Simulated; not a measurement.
# CuCl, one cell by several methods

```yaml
crystal:
  lattice:
    - [1.90530, 1.10002, 3.05433]
    - [-1.90530, 1.10002, 3.05433]
    - [0.00000, -2.20005, 3.05433]
  atoms:
    - { symbol: Cu, position: [0.01131, 0.01131, 0.01131] }
    - { symbol: Cl, position: [0.75569, 0.75569, 0.75569] }
```

Atom numbers follow the list: Cu1, Cl2.

Structure from Materials Project entry mp-22914 (possibly hypothetical), not relaxed further.

All numbers are computed: DFT, r2SCAN, PAW with the program's default frozen-core files, scalar-relativistic; DFT, r2SCAN, all-electron PAW with datasets made for the crystal, scalar-relativistic; DFT, r2SCAN, all-electron LAPW, scalar-relativistic.

For PAW: a Γ-centred 10×10×10 k mesh, Fermi–Dirac smearing of 0.03 eV, cutoff 500 eV, no spin polarisation; the PAW files were made with PBE, and the program remakes their frozen cores for this functional. The crystal-made all-electron datasets (AE datasets) take a cutoff of 300 eV at this cell. LAPW targets a basis error of 1 meV/atom. The runs share mesh, smearing and spin set-up. Plane-wave (PAW) pressures include the program's estimate of the Pulay term.

Stress and pressure are positive in compression.

Levels count from the top of the valence band.

```json
{"quantity": "pressure (GPa)", "PAW": "0.02", "AE datasets": "-0.05", "LAPW": "-0.06"}
{"quantity": "stress xx (GPa)", "PAW": "?", "AE datasets": "-0.13", "LAPW": "-0.14"}
{"quantity": "stress zz (GPa)", "PAW": "?", "AE datasets": "0.11", "LAPW": "0.10"}
{"quantity": "force on Cu1, z (eV/Å)", "PAW": "-0.020", "AE datasets": "-0.020", "LAPW": "-0.020"}
{"quantity": "force on Cl2, z (eV/Å)", "PAW": "0.020", "AE datasets": "0.020", "LAPW": "0.020"}
{"quantity": "band gap (eV)", "PAW": "0.954", "AE datasets": "0.950", "LAPW": "0.950"}
{"quantity": "highest filled level at F (eV)", "PAW": "-1.195", "AE datasets": "-1.192", "LAPW": "-1.192"}
{"quantity": "lowest empty level at F (eV)", "PAW": "3.612", "AE datasets": "3.608", "LAPW": "3.608"}
{"quantity": "highest filled level at S2 (eV)", "PAW": "-0.963", "AE datasets": "-0.961", "LAPW": "-0.961"}
{"quantity": "lowest empty level at S2 (eV)", "PAW": "4.546", "AE datasets": "4.543", "LAPW": "4.542"}
{"quantity": "highest filled level at H0 (eV)", "PAW": "-0.859", "AE datasets": "-0.857", "LAPW": "-0.857"}
{"quantity": "lowest empty level at H0 (eV)", "PAW": "5.254", "AE datasets": "5.250", "LAPW": "5.250"}
{"quantity": "field gradient Vzz at Cu1 (10²¹ V/m²)", "PAW": "0.50", "AE datasets": "0.51", "LAPW": "–"}
{"quantity": "field gradient Vzz at Cl2 (10²¹ V/m²)", "PAW": "-0.96", "AE datasets": "-0.96", "LAPW": "–"}
```

Question: Give the missing entry: row "stress zz (GPa)", column "PAW".

Answer: 0.18.

Question: Fill in "PAW" for the row "stress xx (GPa)".

Answer: -0.06.

Timing: 3 timed runs behind this (inputs of 2 atoms) needed 47 to 74 s of wall time each, on one thread (processor not recorded). Launch command: `dft run input.yaml --threads 1 --pin off --max-ram 2048MiB --backend cpu --events-out ev --progress --plain --runs-dir out`. The program was a development build.
